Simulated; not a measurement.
The system is Mg3Si.

```xyz
4
Lattice="3.1273 0.0000 0.0000 0.0000 4.9352 0.0000 0.0000 0.0000 5.1963" Properties=species:S:1:pos:R:3 pbc="T T T"
Si    1.5636    0.0000    0.8541
Mg    1.5636    2.4676    4.3721
Mg    0.0000    2.4676    1.6965
Mg    0.0000    0.0000    3.4700
```

The cell comes from a database or a generator and needn't be the stable form of this composition.

```yaml
Program: an electronic-structure code
Task: single point
Functional: PBE
Potentials_or_basis: built-in PAW
Cutoff: "420 eV (not typed: the program's choice for these potentials)"
k_mesh: 9 × 6 × 5
Occupations: fermi-dirac, width 0.05 eV
Spin: no spin polarisation
```

On this cell: pressure -0.1 GPa; largest force 0.033 eV/Å; band gap on the k mesh none (metal or under the smearing width).

The same run follows on a disturbed copy (atoms moved at random, drawn with an rms of 0.05 Å):

```
Si Mg
1.0
     3.12725    0.00000    0.00000
     0.00000    4.93519    0.00000
     0.00000    0.00000    5.19634
Si Mg
1 3
Direct
  0.50357 0.99138 0.15654
  0.50067 0.50249 0.82933
  0.99832 0.50377 0.32657
  0.00660 0.99714 0.67455
```

Q: What does the disturbed cell give?

A: The energy (extrapolated to zero smearing) moves by +3.3 meV/atom; pressure 0.0 GPa; largest force 0.243 eV/Å; band gap on the k mesh none (metal or under the smearing width).

Forces in eV/Å, atoms in the order of the input:
```
Si  -0.004  0.094  0.080
Mg   0.016 -0.114  0.214
Mg   0.010 -0.102 -0.192
Mg  -0.022  0.122 -0.102
```

Stress tensor (GPa, compression positive):
```
-0.19 -0.01  0.05
-0.01 -0.20  0.07
 0.05  0.07  0.53
```

Timing: of two timed runs behind this (PBE single point; inputs of 4 atoms), the shorter needed 2.5 s of wall time and the longer 5.2 s, on 2 threads of AMD EPYC 7R43 (Zen 3). Launch command: `dft run input.yaml --threads 2 --pin off --max-ram 5120MiB --backend cpu --events-out ev --progress --plain --runs-dir out`. The hosts were shared with other jobs. The program was a development build.
